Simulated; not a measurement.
The system is NbAs2.

```
Nb As
1.0
     4.68400   -1.69800    0.00000
     4.68400    1.69800    0.00000
    -3.83093    0.00000    6.79326
Nb As
2 4
Cartesian
  4.8153 0.0000 5.4584
  0.7217 0.0000 1.3349
  -0.7112 0.0000 3.5868
  6.2483 0.0000 3.2064
  2.1499 0.0000 6.0569
  3.3872 0.0000 0.7364
```

- Program: an electronic-structure code
- Task: single point
- Functional: PBEsol
- Potentials or basis: built-in PAW
- Cutoff: 420 eV (not typed: the program's choice for these potentials)
- k mesh: 9 × 9 × 4
- Occupations: fermi-dirac, width 0.05 eV
- Spin: no spin polarisation

On this cell: pressure -2.4 GPa; largest force 0.195 eV/Å; band gap on the k mesh none (metal or under the smearing width).

The same run follows on a disturbed copy (atoms moved at random, drawn with an rms of 0.05 Å):

```
Nb As
1.0
     4.68400   -1.69800    0.00000
     4.68400    1.69800    0.00000
    -3.83093    0.00000    6.79326
Nb As
2 4
Direct
  0.84521 0.83869 0.80140
  0.14217 0.16487 0.19304
  0.13840 0.13766 0.53146
  0.86707 0.86240 0.47711
  0.59029 0.60320 0.89692
  0.41335 0.40143 0.10442
```

**Question.** What does the disturbed cell give?

**Answer.** The energy (extrapolated to zero smearing) moves by +13.6 meV/atom; pressure -1.7 GPa; largest force 1.083 eV/Å; band gap on the k mesh none (metal or under the smearing width).

Forces in eV/Å, atoms in the order of the input:
```
Nb   0.022  0.201  0.280
Nb   0.560 -0.547  0.748
As   0.681 -0.011 -0.237
As  -0.771  0.131 -0.620
As   0.033 -0.058 -0.255
As  -0.525  0.283  0.083
```

Stress tensor (GPa, compression positive):
```
-1.03 -0.39 -0.23
-0.39 -2.48  0.02
-0.23  0.02 -1.63
```

Caveats: the PAW data sets come from PBE, with cores solved anew for the run's functional, which leaves a small shift of forces and pressure.

Of two timed runs behind this (PBEsol single point; inputs of 6 atoms), the shorter needed 21 s of wall time and the longer 39 s, on one thread of Intel Xeon at 2.3 GHz. Launch command: `dft run input.yaml --threads 1 --pin off --max-ram 3584MiB --backend cpu --events-out ev --progress --plain --runs-dir out`. The hosts were shared, so the times are rough. The program was a development build.
